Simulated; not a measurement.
**NbRu: 20 steps of 3.0 fs from 500 K**

Computed with an electronic-structure code, DFT, PBE, all-electron LAPW, scalar-relativistic.

Command: `dft run input.yaml --threads 2 --pin off --max-ram 4096MiB --backend cpu --events-out ev --progress --plain --runs-dir out` The run took 32 min on 2 threads of Arm Neoverse V2, on a shared host, peak memory 0.93 GiB.

```yaml
crystal:
  lattice:
    - [6.0, 0.0, 0.0]
    - [0.0, 3.0, 0.0]
    - [0.0, 0.0, 3.38]
  atoms:
    - { symbol: Nb, position: [0.0, 0.0, 0.0] }
    - { symbol: Nb, position: [0.5, 0.0, 0.0] }
    - { symbol: Ru, position: [0.25, 0.5, 0.5] }
    - { symbol: Ru, position: [0.75, 0.5, 0.5] }
kpoints:
  mp_grid: { grid: [3, 6, 6] }
scf:
  occupations: { method: fermi_dirac, width: 0.08 }
hamiltonian:
  xc: pbe
  pseudopotentials: { kind: all_electron, lapw: { basis_error: 0.001 } }
output:
  forces: true
  stress: true
md:
  timestep: 3.0
  n_steps: 20
  ensemble: nvt_langevin
  temperature: 500
  initial_velocities: maxwell_boltzmann
  seed: 453150
```

The geometry is COD entry 1538200, unchecked; take it as a test cell.

Each frame lists Cartesian positions (Å) and forces (eV/Å). Free energies count from the first step, -454482.4986 eV.

Step 0 (t = 0.0 fs): E = 0.0 meV, T = 375 K

```
Nb    0.0000    0.0000    0.0000     0.000   0.000   0.000
Nb    3.0000    0.0000    0.0000     0.000   0.000   0.000
Ru    1.5000    1.5000    1.6900     0.000   0.000   0.000
Ru    4.5000    1.5000    1.6900     0.000   0.000   0.000
```

Step 1 (t = 3.0 fs): E = +1.3 meV, T = 352 K

```
Nb    0.0014    0.0060   -0.0003    -0.053  -0.023   0.009
Nb    2.9943   -0.0073   -0.0015     0.107   0.031   0.019
Ru    1.5042    1.4947    1.6991    -0.054   0.042  -0.067
Ru    4.5007    1.5054    1.6832     0.000  -0.050   0.039
```

Step 2 (t = 6.0 fs): E = +5.0 meV, T = 306 K

```
Nb    0.0017    0.0115   -0.0017    -0.083  -0.048   0.029
Nb    2.9893   -0.0146   -0.0041     0.200   0.058   0.050
Ru    1.5086    1.4893    1.7080    -0.107   0.082  -0.142
Ru    4.5023    1.5096    1.6775    -0.010  -0.093   0.063
```

Step 3 (t = 9.0 fs): E = +10.4 meV, T = 307 K

```
Nb    0.0009    0.0181   -0.0042    -0.095  -0.087   0.055
Nb    2.9848   -0.0205   -0.0063     0.273   0.070   0.076
Ru    1.5123    1.4825    1.7161    -0.155   0.137  -0.215
Ru    4.5037    1.5124    1.6719    -0.022  -0.120   0.083
```

Step 4 (t = 12.0 fs): E = +17.9 meV, T = 352 K

```
Nb    0.0006    0.0232   -0.0078    -0.115  -0.123   0.081
Nb    2.9810   -0.0273   -0.0084     0.340   0.082   0.093
Ru    1.5159    1.4743    1.7233    -0.203   0.197  -0.284
Ru    4.5041    1.5151    1.6650    -0.022  -0.155   0.110
```

Step 5 (t = 15.0 fs): E = +27.3 meV, T = 340 K

```
Nb    0.0019    0.0268   -0.0112    -0.146  -0.155   0.098
Nb    2.9782   -0.0339   -0.0103     0.407   0.091   0.100
Ru    1.5200    1.4654    1.7299    -0.246   0.256  -0.350
Ru    4.5050    1.5175    1.6559    -0.015  -0.192   0.152
```

Step 6 (t = 18.0 fs): E = +36.9 meV, T = 301 K

```
Nb    0.0035    0.0321   -0.0125    -0.156  -0.202   0.099
Nb    2.9780   -0.0399   -0.0111     0.447   0.091   0.099
Ru    1.5250    1.4570    1.7357    -0.285   0.316  -0.400
Ru    4.5067    1.5176    1.6471    -0.006  -0.206   0.203
```

Step 7 (t = 21.0 fs): E = +46.8 meV, T = 346 K

```
Nb    0.0052    0.0381   -0.0135    -0.150  -0.255   0.091
Nb    2.9789   -0.0468   -0.0129     0.480   0.092   0.101
Ru    1.5316    1.4492    1.7397    -0.331   0.367  -0.439
Ru    4.5096    1.5156    1.6391     0.001  -0.204   0.248
```

Step 8 (t = 24.0 fs): E = +56.9 meV, T = 375 K

```
Nb    0.0062    0.0436   -0.0168    -0.128  -0.302   0.089
Nb    2.9796   -0.0557   -0.0150     0.515   0.104   0.093
Ru    1.5393    1.4424    1.7407    -0.386   0.400  -0.467
Ru    4.5136    1.5130    1.6310    -0.001  -0.203   0.285
```

Step 9 (t = 27.0 fs): E = +65.9 meV, T = 288 K

```
Nb    0.0068    0.0484   -0.0208    -0.095  -0.346   0.090
Nb    2.9806   -0.0642   -0.0148     0.543   0.116   0.065
Ru    1.5468    1.4369    1.7402    -0.435   0.421  -0.479
Ru    4.5185    1.5090    1.6236    -0.013  -0.191   0.324
```

Step 10 (t = 30.0 fs): E = +75.0 meV, T = 314 K

```
Nb    0.0079    0.0515   -0.0240    -0.074  -0.389   0.089
Nb    2.9813   -0.0709   -0.0128     0.580   0.115   0.024
Ru    1.5534    1.4311    1.7403    -0.472   0.441  -0.484
Ru    4.5240    1.5031    1.6160    -0.034  -0.167   0.371
```

Step 11 (t = 33.0 fs): E = +82.9 meV, T = 307 K

```
Nb    0.0087    0.0526   -0.0277    -0.047  -0.430   0.088
Nb    2.9826   -0.0778   -0.0112     0.596   0.110  -0.015
Ru    1.5579    1.4248    1.7399    -0.484   0.458  -0.490
Ru    4.5296    1.4957    1.6082    -0.066  -0.138   0.417
```

Step 12 (t = 36.0 fs): E = +89.2 meV, T = 315 K

```
Nb    0.0086    0.0539   -0.0329    -0.005  -0.476   0.098
Nb    2.9853   -0.0846   -0.0106     0.576   0.100  -0.049
Ru    1.5606    1.4180    1.7387    -0.480   0.477  -0.498
Ru    4.5339    1.4870    1.6013    -0.091  -0.100   0.449
```

Step 13 (t = 39.0 fs): E = +96.7 meV, T = 354 K

```
Nb    0.0068    0.0562   -0.0401     0.060  -0.531   0.125
Nb    2.9884   -0.0905   -0.0116     0.537   0.082  -0.070
Ru    1.5636    1.4108    1.7374    -0.483   0.503  -0.517
Ru    4.5375    1.4777    1.5954    -0.114  -0.054   0.462
```

Step 14 (t = 42.0 fs): E = +105.9 meV, T = 460 K

```
Nb    0.0049    0.0586   -0.0504     0.122  -0.592   0.175
Nb    2.9910   -0.0945   -0.0146     0.510   0.050  -0.074
Ru    1.5665    1.4034    1.7362    -0.478   0.536  -0.554
Ru    4.5424    1.4676    1.5902    -0.154   0.006   0.453
```

Step 15 (t = 45.0 fs): E = +114.9 meV, T = 379 K

```
Nb    0.0038    0.0600   -0.0620     0.164  -0.650   0.241
Nb    2.9927   -0.0971   -0.0184     0.500   0.012  -0.066
Ru    1.5678    1.3973    1.7353    -0.449   0.562  -0.600
Ru    4.5486    1.4564    1.5865    -0.214   0.076   0.425
```

Step 16 (t = 48.0 fs): E = +121.3 meV, T = 358 K

```
Nb    0.0034    0.0586   -0.0731     0.193  -0.689   0.307
Nb    2.9943   -0.0993   -0.0225     0.491  -0.018  -0.054
Ru    1.5677    1.3938    1.7346    -0.409   0.564  -0.645
Ru    4.5543    1.4448    1.5840    -0.275   0.144   0.392
```

Step 17 (t = 51.0 fs): E = +126.6 meV, T = 322 K

```
Nb    0.0034    0.0560   -0.0842     0.220  -0.716   0.373
Nb    2.9963   -0.1007   -0.0270     0.478  -0.045  -0.039
Ru    1.5678    1.3919    1.7337    -0.370   0.554  -0.687
Ru    4.5595    1.4338    1.5823    -0.328   0.206   0.353
```

Step 18 (t = 54.0 fs): E = +131.4 meV, T = 322 K

```
Nb    0.0029    0.0521   -0.0959     0.246  -0.732   0.443
Nb    2.9985   -0.1015   -0.0314     0.451  -0.068  -0.028
Ru    1.5669    1.3902    1.7328    -0.329   0.543  -0.728
Ru    4.5631    1.4240    1.5808    -0.369   0.257   0.313
```

Step 19 (t = 57.0 fs): E = +136.4 meV, T = 367 K

```
Nb    0.0021    0.0469   -0.1087     0.260  -0.739   0.520
Nb    3.0000   -0.1024   -0.0359     0.420  -0.086  -0.021
Ru    1.5631    1.3883    1.7320    -0.263   0.531  -0.774
Ru    4.5660    1.4154    1.5788    -0.417   0.294   0.275
```

Step 20 (t = 60.0 fs): E = +142.5 meV, T = 297 K

```
Nb    0.0011    0.0408   -0.1212     0.272  -0.737   0.596
Nb    3.0011   -0.1028   -0.0397     0.394  -0.099  -0.018
Ru    1.5585    1.3874    1.7318    -0.189   0.513  -0.819
Ru    4.5697    1.4079    1.5766    -0.477   0.322   0.242
```

(1) What is the mean temperature over the last 11 frames?

Results:

(1) 345 K; so short a run of so small a cell isn't equilibrated.
